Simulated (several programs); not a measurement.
LuBi2O4Cl (P4/mmm) from semi-empirical methods to plane-wave DFT

An 8-atom cell of LuBi2O4Cl started from a crystallographic database, relaxed with r2SCAN+rVV10 in the unnamed code, was computed with several methods. It is tetragonal, P4/mmm (No. 123); a = 3.817 Å, c = 8.844 Å in the conventional setting, 16.11 Å³ an atom. Around Lu lie 8 O at 2.33 Å; around Bi lie 4 O at 2.21 Å and 4 Cl at 3.33 Å; around Cl lie 8 Bi at 3.33 Å; around O lie 2 Bi at 2.21 Å and 2 Lu at 2.33 Å. Calculated for a static, non-magnetic cell.

```cif
data_structure
_symmetry_space_group_name_H-M 'P4/mmm'
_symmetry_Int_Tables_number 123
_cell_length_a 3.8174
_cell_length_b 3.8174
_cell_length_c 8.8435
_cell_angle_alpha 90.000
_cell_angle_beta 90.000
_cell_angle_gamma 90.000
_cell_volume 128.87
loop_
_atom_site_label
_atom_site_type_symbol
_atom_site_symmetry_multiplicity
_atom_site_Wyckoff_symbol
_atom_site_fract_x
_atom_site_fract_y
_atom_site_fract_z
_atom_site_occupancy
Lu1 Lu 1 a 0.00000 0.00000 0.00000 1
Bi1 Bi 2 h 0.50000 0.50000 0.72140 1
Cl1 Cl 1 b 0.00000 0.00000 0.50000 1
O1 O 4 i 0.50000 0.00000 0.84844 1
```

Gaps and times are for a single point on this cell; volume and bulk modulus come from each method's own relaxation or energy curve at fixed shape, which is too stiff where a cell has free coordinates or axes. Times are rough, from shared hosts (AMD EPYC 7R13 Processor; Arm Neoverse V1; Intel Xeon 6975P-C). A double dagger marks a value from a curve with shape and coordinates held. PM7 (MOPAC), GFN1-xTB (tblite), GFN2-xTB (tblite) treat a cluster of cells at its zone centre, which samples few k points: where these miss a band edge, the gap comes out too large for that reason alone. Gaps from k meshes are read at a limited set of points (mesh, symmetry points, PBE's band edges), so each method's own least gap may be somewhat smaller. xTB and the PM methods were fitted mostly to molecules, and can miss a solid's gap by electronvolts. Times of the plane-wave ladder aren't listed, since it ran on unlike processors and cards. Curves at held shape can't give the bulk modulus of a layered or molecular crystal, so none is listed. d marks a direct gap, i an indirect one (no mark: not told apart), a dash a value that wasn't computed or didn't pass its checks.

```json
{"method": "PBE-D3(BJ)", "kind": "semilocal", "gap (eV)": "–", "own volume (Å³/atom)": "16.33", "bulk modulus (GPa)": "–", "atoms computed": "8", "processor time": "–"}
{"method": "r2SCAN+rVV10", "kind": "semilocal", "gap (eV)": "–", "own volume (Å³/atom)": "16.11", "bulk modulus (GPa)": "–", "atoms computed": "8", "processor time": "–"}
{"method": "PBE-D4", "kind": "semilocal", "gap (eV)": "–", "own volume (Å³/atom)": "16.35", "bulk modulus (GPa)": "–", "atoms computed": "8", "processor time": "–"}
{"method": "GFN1-xTB (tblite)", "kind": "tight binding", "gap (eV)": "1.55", "own volume (Å³/atom)": "17.12‡", "bulk modulus (GPa)": "–", "atoms computed": "cluster", "processor time": "–"}
{"method": "light PBE (260 eV and a coarse mesh)", "kind": "light plane-wave", "gap (eV)": "1.43 i", "own volume (Å³/atom)": "–", "bulk modulus (GPa)": "–", "atoms computed": "8", "processor time": "4 s"}
{"method": "GFN2-xTB (tblite)", "kind": "tight binding", "gap (eV)": "1.44", "own volume (Å³/atom)": "16.79‡", "bulk modulus (GPa)": "–", "atoms computed": "cluster", "processor time": "–"}
{"method": "LDA", "kind": "semilocal", "gap (eV)": "1.16 i", "own volume (Å³/atom)": "–", "bulk modulus (GPa)": "–", "atoms computed": "8", "processor time": "–"}
{"method": "PBE+SOC", "kind": "semilocal", "gap (eV)": "1.17 i", "own volume (Å³/atom)": "–", "bulk modulus (GPa)": "–", "atoms computed": "8", "processor time": "–"}
{"method": "PBE", "kind": "semilocal", "gap (eV)": "1.32 i", "own volume (Å³/atom)": "–", "bulk modulus (GPa)": "–", "atoms computed": "8", "processor time": "–"}
{"method": "HSE06", "kind": "hybrid", "gap (eV)": "2.45 i", "own volume (Å³/atom)": "–", "bulk modulus (GPa)": "–", "atoms computed": "8", "processor time": "–"}
{"method": "r2SCAN", "kind": "semilocal", "gap (eV)": "1.79 i", "own volume (Å³/atom)": "–", "bulk modulus (GPa)": "–", "atoms computed": "8", "processor time": "–"}
{"method": "PBE0", "kind": "hybrid", "gap (eV)": "3.14 i", "own volume (Å³/atom)": "–", "bulk modulus (GPa)": "–", "atoms computed": "8", "processor time": "–"}
{"method": "PM7 (MOPAC)", "kind": "semi-empirical", "gap (eV)": "3.48", "own volume (Å³/atom)": "–", "bulk modulus (GPa)": "–", "atoms computed": "cluster", "processor time": "–"}
{"method": "r2SCANh", "kind": "hybrid", "gap (eV)": "2.53 i", "own volume (Å³/atom)": "–", "bulk modulus (GPa)": "–", "atoms computed": "8", "processor time": "–"}
{"method": "DDH-PBE0", "kind": "hybrid", "gap (eV)": "2.66 i", "own volume (Å³/atom)": "–", "bulk modulus (GPa)": "–", "atoms computed": "8", "processor time": "–"}
```

Against HSE06 (2.45 eV) and with closed or daggered gaps left aside, the nearest gap at the points sampled is that of r2SCANh (+0.08 eV) and the farthest that of LDA (-1.29 eV). HSE06 is only a yardstick of convenience, and nearness to it can be luck.

Runs without a result: GLLB-SC (GPAW) (single point).

Only the rows marked +SOC include spin-orbit coupling.
